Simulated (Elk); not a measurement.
Where the states of Rb lie

```cif
data_structure
_symmetry_space_group_name_H-M 'P 1'
_symmetry_Int_Tables_number 1
_cell_length_a 4.9916
_cell_length_b 4.9916
_cell_length_c 4.9916
_cell_angle_alpha 107.416
_cell_angle_beta 107.416
_cell_angle_gamma 113.665
_cell_volume 95.35
loop_
_atom_site_label
_atom_site_type_symbol
_atom_site_fract_x
_atom_site_fract_y
_atom_site_fract_z
_atom_site_occupancy
Rb1 Rb 0.00000 0.00000 0.00000 1
```

The runs use the primitive cell with vectors (-2.955, 2.955, 2.731), (2.955, -2.955, 2.731), (2.955, 2.955, -2.731) Å, to which the k mesh refers.

The conventional cell has a = 5.909 Å, b = 5.909 Å, c = 5.462 Å, α = 90.00°, β = 90.00°, γ = 90.00°.

Structure from Materials Project entry mp-639755 (possibly hypothetical), not relaxed further.

Method: Elk 11.2.3 with local patches, DFT, PBE, all-electron APW+lo, Dirac cores, scalar-relativistic bands.

Settings: a Γ-centred 8×8×8 k mesh, Fermi–Dirac smearing of 0.0272 eV, R·Kmax = 8 on the mean sphere radius, lmax = 10, no spin polarisation; local orbitals for empty d or f shells were added to the species files; no run of a second program bears this one out, and levels, gaps and moments can depend on Elk's basis and start.

States per eV and cell, averaged over 0.6 eV, from -2.1 to 3.5 eV, with energies (bin centres) from the Fermi level; empty bins are left out. The partial columns, the largest 4 alone, are parts inside the muffin-tin spheres by angular momentum, or the part between the spheres (interstitial), summed over atoms of an element.

```
E (eV)  total  interstitial  Rb d  Rb p  Rb s
  -1.9   0.09          0.08  0.00  0.00  0.00
  -1.3   0.38          0.35  0.00  0.00  0.02
  -0.7   0.61          0.57  0.00  0.01  0.03
  -0.1   0.96          0.89  0.01  0.02  0.03
   0.5   1.11          1.02  0.03  0.03  0.03
   1.0   1.49          1.36  0.07  0.05  0.01
   1.6   1.77          1.58  0.13  0.04  0.01
   2.2   2.01          1.73  0.23  0.03  0.02
   2.8   1.88          1.58  0.26  0.03  0.01
   3.3   1.73          1.42  0.25  0.03  0.03
```

(1) Which of the resolved shells contributes most within 0.3 eV of the Fermi level?

Answers

(1) Rb s, with 3 % of all states there; Rb p follows with 2 %.

The Elk run behind this took 2.9 min on one thread of Arm Neoverse N1. Launch command: `OMP_NUM_THREADS=1 elk`. The host was shared with other jobs.
